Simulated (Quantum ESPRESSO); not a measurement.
A calculation with Quantum ESPRESSO 7.5 of AlRh (ASE script, structure from a P1 CIF):

File run.py:

```python
import numpy as np
from ase.calculators.espresso import Espresso, EspressoProfile
from ase.io import read

atoms = read('AlRh.cif')

input_data = {
    'control': {'calculation': 'scf', 'prefix': 'pwscf', 'outdir': './tmp', 'tprnfor': True, 'tstress': True, 'disk_io': 'nowf'},
    'system': {'ecutwfc': 45.0, 'ecutrho': 360.0, 'nbnd': 15, 'occupations': 'smearing', 'smearing': 'fd', 'degauss': 0.00367493},
    'electrons': {'conv_thr': 4e-10, 'electron_maxstep': 120, 'mixing_beta': 0.5},
}
pseudopotentials = {'Al': 'al_pbesol_v1.uspp.F.UPF', 'Rh': 'rh_pbesol_v1.4.uspp.F.UPF'}
profile = EspressoProfile(command='mpirun -n 2 pw.x -nk 2', pseudo_dir='pseudo')
dft = Espresso(profile=profile, input_data=input_data, pseudopotentials=pseudopotentials, kpts=(9, 9, 9), koffset=(0, 0, 0))
atoms.calc = dft

print(f'energy {atoms.get_potential_energy():.8f} eV')
print('forces (eV/A)')
print(np.round(atoms.get_forces(), 6))
print('stress (eV/A^3, Voigt)')
print(np.round(atoms.get_stress(), 8))
print(f'Fermi level {dft.get_fermi_level():.4f} eV')
```

Contents of AlRh.cif:

```cif
data_AlRh
_cell_length_a 2.97732247
_cell_length_b 2.97732247
_cell_length_c 2.97732247
_cell_angle_alpha 90.00000000
_cell_angle_beta 90.00000000
_cell_angle_gamma 90.00000000
_space_group_name_H-M_alt 'P1'
_space_group_name_Hall 'P 1'
_space_group_IT_number 1
loop_
_space_group_symop_operation_xyz
'x,y,z'
loop_
_atom_site_label
_atom_site_type_symbol
_atom_site_symmetry_multiplicity
_atom_site_Wyckoff_symbol
_atom_site_fract_x
_atom_site_fract_y
_atom_site_fract_z
_atom_site_occupancy
Rh1 Rh 1 a 0.5000000000 0.5000000000 0.5000000000 1
Al1 Al 1 a 0.0000000000 0.0000000000 0.0000000000 1
```

Potentials or basis: GBRV 1.5 PBEsol.

The run is started by

```sh
$ OMP_NUM_THREADS=1 python run.py
```

The cell comes from a database or a generator and needn't be the stable form of this composition.

Problem. Write the same calculation in another form: native input, structure typed inline.

Solution. As run:

File pw.in:

```
&CONTROL
  calculation = 'scf'
  prefix = 'pwscf'
  outdir = './tmp'
  pseudo_dir = './pseudo'
  tprnfor = .true.
  tstress = .true.
  disk_io = 'low'
/
&SYSTEM
  ibrav = 0
  nat = 2
  ntyp = 2
  ecutwfc = 45
  ecutrho = 360
  nbnd = 15
  occupations = 'smearing'
  smearing = 'fd'
  degauss = 0.00367493
/
&ELECTRONS
  conv_thr = 4d-10
  electron_maxstep = 120
  mixing_beta = 0.5
/
ATOMIC_SPECIES
Rh   102.9055 rh_pbesol_v1.4.uspp.F.UPF
Al    26.9815 al_pbesol_v1.uspp.F.UPF
CELL_PARAMETERS angstrom
   2.9773224700    0.0000000000    0.0000000000
   0.0000000000    2.9773224700    0.0000000000
   0.0000000000    0.0000000000    2.9773224700
ATOMIC_POSITIONS crystal
Rh     0.5000000000    0.5000000000    0.5000000000
Al     0.0000000000    0.0000000000    0.0000000000
K_POINTS automatic
9 9 9 0 0 0
```

The input pp_density.in:

```
&INPUTPP
  prefix = 'pwscf'
  outdir = './tmp'
  filplot = 'density.dat'
  plot_num = 0
/
&PLOT
  nfile = 1
  filepp(1) = 'density.dat'
  iflag = 3
  output_format = 6
  fileout = 'density.cube'
/
```

File pp_potential.in:

```
&INPUTPP
  prefix = 'pwscf'
  outdir = './tmp'
  filplot = 'potential.dat'
  plot_num = 11
/
&PLOT
  nfile = 1
  filepp(1) = 'potential.dat'
  iflag = 3
  output_format = 6
  fileout = 'potential.cube'
/
```

Potentials or basis: GBRV 1.5 PBEsol.

The run is started by

```sh
$ OMP_NUM_THREADS=1 mpirun -n 2 pw.x -nk 2 -in pw.in > pw.out
$ OMP_NUM_THREADS=1 mpirun -n 1 pp.x -in pp_density.in > pp_density.out
$ OMP_NUM_THREADS=1 mpirun -n 1 pp.x -in pp_potential.in > pp_potential.out
```

Both were run:

|  | ASE script, structure from a P1 CIF | native input, structure typed inline |
| --- | --- | --- |
| Pressure | -1.1 GPa | -1.1 GPa |
| Band gap on the k mesh | none (metal or under the smearing width) | none (metal or under the smearing width) |

Keys that steer only the numerical path or the files written may differ.

Cost: of two timed runs behind this (PBEsol single point; inputs of 2 atoms), the shorter needed 6.3 s of wall time and the longer 7.9 s, on 2 MPI ranks of Arm Neoverse V1. The hosts were shared with other jobs.
